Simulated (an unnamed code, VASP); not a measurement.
Two plane-wave programs on AlH3

File INCAR:

```
  PREC = Accurate
  ENCUT = 520
  EDIFF = 1E-8
  ISMEAR = -1
  SIGMA = 0.02
  LREAL = Auto
  LASPH = True
  NELM = 80
  ALGO = Normal
  ISIF = 2
  LWAVE = False
  LCHARG = False
  GGA = PE
  LEFG = True
  ISYM = 0
  NBANDS = 26
```

KPOINTS

```
Automatic mesh
0
Gamma
  6 6 6
```

POSCAR

```
AlH3
1.0
    0.0000000000      4.4893505500      4.4893505500
    4.4893505500      0.0000000000      4.4893505500
    4.4893505500      4.4893505500      0.0000000000
Al H
4 12
Direct
    0.1250000000      0.6250000000      0.6250000000
    0.6250000000      0.1250000000      0.6250000000
    0.6250000000      0.6250000000      0.1250000000
    0.6250000000      0.6250000000      0.6250000000
    0.3050904100      0.3050904100      0.6949095900
    0.6949095900      0.6949095900      0.3050904100
    0.3050904100      0.6949095900      0.3050904100
    0.6949095900      0.3050904100      0.6949095900
    0.6949095900      0.3050904100      0.3050904100
    0.3050904100      0.6949095900      0.6949095900
    0.9449095900      0.9449095900      0.5550904100
    0.5550904100      0.5550904100      0.9449095900
    0.9449095900      0.5550904100      0.9449095900
    0.5550904100      0.9449095900      0.5550904100
    0.5550904100      0.9449095900      0.9449095900
    0.9449095900      0.5550904100      0.5550904100
```

Input for the unnamed code:

```yaml
crystal:
  lattice:
    - [0.0, 4.48935055, 4.48935055]
    - [4.48935055, 0.0, 4.48935055]
    - [4.48935055, 4.48935055, 0.0]
  atoms:
    - { symbol: Al, position: [0.125, 0.625, 0.625] }
    - { symbol: Al, position: [0.625, 0.125, 0.625] }
    - { symbol: Al, position: [0.625, 0.625, 0.125] }
    - { symbol: Al, position: [0.625, 0.625, 0.625] }
    - { symbol: H, position: [0.30509041, 0.30509041, 0.69490959] }
    - { symbol: H, position: [0.69490959, 0.69490959, 0.30509041] }
    - { symbol: H, position: [0.30509041, 0.69490959, 0.30509041] }
    - { symbol: H, position: [0.69490959, 0.30509041, 0.69490959] }
    - { symbol: H, position: [0.69490959, 0.30509041, 0.30509041] }
    - { symbol: H, position: [0.30509041, 0.69490959, 0.69490959] }
    - { symbol: H, position: [0.94490959, 0.94490959, 0.55509041] }
    - { symbol: H, position: [0.55509041, 0.55509041, 0.94490959] }
    - { symbol: H, position: [0.94490959, 0.55509041, 0.94490959] }
    - { symbol: H, position: [0.55509041, 0.94490959, 0.55509041] }
    - { symbol: H, position: [0.55509041, 0.94490959, 0.94490959] }
    - { symbol: H, position: [0.94490959, 0.55509041, 0.55509041] }
  symmetry: { detect: false }
kpoints:
  mp_grid: { grid: [6, 6, 6] }
scf:
  occupations: { method: fermi_dirac, width: 0.02 }
  initial_density: { chi_scale: 0.1 }
hamiltonian:
  xc: pbe
  pseudopotentials: { kind: paw }
output:
  forces: true
  stress: true
  populations: true
  efg:
    quadrupole_moments_barn: { Al: 0.1466, H: 0.00285783 }
    contact_densities: true
  write_density: true
  write_potential: true
  elf: true
  volumetric_format: npy
basis:
  ecutwfc: "600 eV"
```

The cell comes from a database or a generator and needn't be the stable form of this composition.

Alike in both runs: task electric field gradients; functional PBE; k mesh 6 × 6 × 6; occupations fermi-dirac, width 0.02 eV; no spin polarisation.

|  | VASP | unnamed code |
| --- | --- | --- |
| version | VASP 6.6.1 | unnamed code |
| potentials or method | VASP PAW PBE potentials, release 64 (Al, H) | plane-wave PAW, scalar-relativistic |
| plane-wave cutoff (eV) | 520 | 600 |
| valence electrons in the cell | 24 | 24 |

|  | VASP | unnamed code | unnamed code less VASP |
| --- | --- | --- | --- |
| gap on the k mesh at the Fermi level (eV) | 3.23 | 3.25 | +0.014 |
| pressure (GPa) | 1.5 | 1.7 | +0.18 |
| rms of the force components (eV/Å) | 0.041 | 0.041 | +0.0002 |
| Vzz of the field gradient on the site that differs most (V/Å²) | 12.6 | 12.6 | -0.04 |

Atom by atom the forces differ by 0.000 eV/Å (rms over components). The unnamed code warned: «xc_potential_rough_in_thin_density».

A k mesh can miss the band edges.

Run times:

- unnamed code: 105 s of wall time on 1 thread of an Arm Neoverse V1, started by `dft run input.yaml --threads 1 --pin off --max-ram 2560MiB --backend cpu --events-out ev --progress --plain --runs-dir out`.

Each time is that of a single run on a shared host, so it is rough. A time includes anything else that the run computed. The unnamed code was a development build.
